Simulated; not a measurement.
Cell and atoms are relaxed with the symmetry kept. Start:

```
Ta Se S
1.0
     3.43333    0.00000    0.00000
    -1.71666    2.97335    0.00000
     0.00000    0.00000    6.39995
Ta Se S
1 1 1
Cartesian
  0.0000 0.0000 0.0678
  1.7167 0.9911 4.7610
  0.0000 1.9822 1.5712
```

Method: DFT PBEsol, scalar-relativistic, plane waves, PAW.

Settings: cutoff 420 eV, Γ-centred mesh 12×12×8 on the computed 3-atom cell, Gaussian smearing of 0.10 eV; no spin polarisation.

What does it relax to?

The volume decreases by 1.71 Å³/atom to 20.07 Å³/atom, and the energy falls by 14.9 meV/atom. Final structure:
```cif
data_structure
_symmetry_space_group_name_H-M 'P 1'
_symmetry_Int_Tables_number 1
_cell_length_a 3.3757
_cell_length_b 3.3757
_cell_length_c 6.1012
_cell_angle_alpha 90.000
_cell_angle_beta 90.000
_cell_angle_gamma 120.000
_cell_volume 60.21
loop_
_atom_site_label
_atom_site_type_symbol
_atom_site_fract_x
_atom_site_fract_y
_atom_site_fract_z
_atom_site_occupancy
Ta1 Ta 0.00000 0.00000 0.01066 1
Se1 Se 0.66667 0.33333 0.73266 1
S1 S 0.33333 0.66667 0.25667 1
```

Course of the relaxation (steps run on the plane waves of an earlier cell, and the basis is chosen afresh near the end, so energy and pressure can step there; trial steps that raised the energy were taken back; energies are free energies):

| step | E − E_final (meV/atom) | largest force component (eV/Å) | P (GPa) | V (Å³/atom) |
| --- | --- | --- | --- | --- |
| 1 | 14.9 | 0.448 | -4.41 | 21.78 |
| 2 | 14.1 | 0.680 | 4.56 | 19.85 |
| 3 | 0.9 | 0.047 | -0.38 | 20.55 |
| 4 | 0.0 | 0.013 | -0.13 | 20.27 |
| 5 | -0.2 | 0.009 | 0.09 | 20.01 |
| 6 | -0.2 | 0.003 | 0.00 | 20.07 |
| 7 | 0.0 | 0.003 | -0.01 | 20.07 |

Spin–orbit coupling is left out, which can shift energies with elements as heavy as these. The cell holds layers, and where no dispersion correction was added their binding is poorly described. Spin polarisation was left out, and a magnetic state may lie lower.

Cost: a run of the PBEsol cell relaxation behind this (3 atoms in its input) took 5.1 min on one thread of Intel Xeon at 2.5 GHz (Skylake/Cascade Lake), with a peak memory of 0.54 GiB. Command: `dft run input.yaml --threads 1 --pin off --max-ram 2560MiB --backend cpu --events-out ev --progress --plain --runs-dir out`. The host was shared, and the program was a development build.
